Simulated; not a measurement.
A plane-wave DFT run (scalar-relativistic PAW potentials unless the input names others): input and command.

```yaml
crystal:
  lattice:
    - [-1.8855, 1.8855, 3.0575]
    - [1.8855, -1.8855, 3.0575]
    - [1.8855, 1.8855, -3.0575]
  atoms:
    - { symbol: Tl, position: [-0.0265181649, 0.0, -0.0265181649] }
    - { symbol: F, position: [0.5, 0.5, 0.0] }
basis:
  ecutwfc: 420
kpoints:
  mp_grid: { grid: [10, 10, 10] }
hamiltonian:
  xc: pbe
  dispersion: d3bj
scf:
  occupations: { method: fermi_dirac, width: 0.3 }
  n_extra_bands: 0
  max_iter: 75
output:
  forces: true
  eigenvalues: true
  stress: true
```

```bash
dft run input.yaml --threads 1 --pin off --max-ram 1228MiB --backend cpu --events-out ev --progress --plain --runs-dir out
```

Task: What is wrong with this input?

Result: The program refuses it, because of too few bands (scf.n_extra_bands: not typed → 0). Also changed, but not at fault: scf.occupations: {"method": "gaussian", "width": 0.05} → {"method": "fermi_dirac", "width": 0.3}. With the sound run's settings it is accepted.

Abridged log:
```
Error: inconsistent input (scf.n_extra_bands, scf.occupations.method): n_bands = 10 leaves no empty band above the 10 bands per channel that the deck's 20 electrons occupy, and the occupations search for the Fermi level (a smearing at a finite width, or tetrahedra): a level found among occupied bands alone can fill a metal as an insulator; raise scf.n_extra_bands until at least 11 bands are solved (omitted, it auto-derives to 15) (see scf.n_extra_bands in the input reference)
```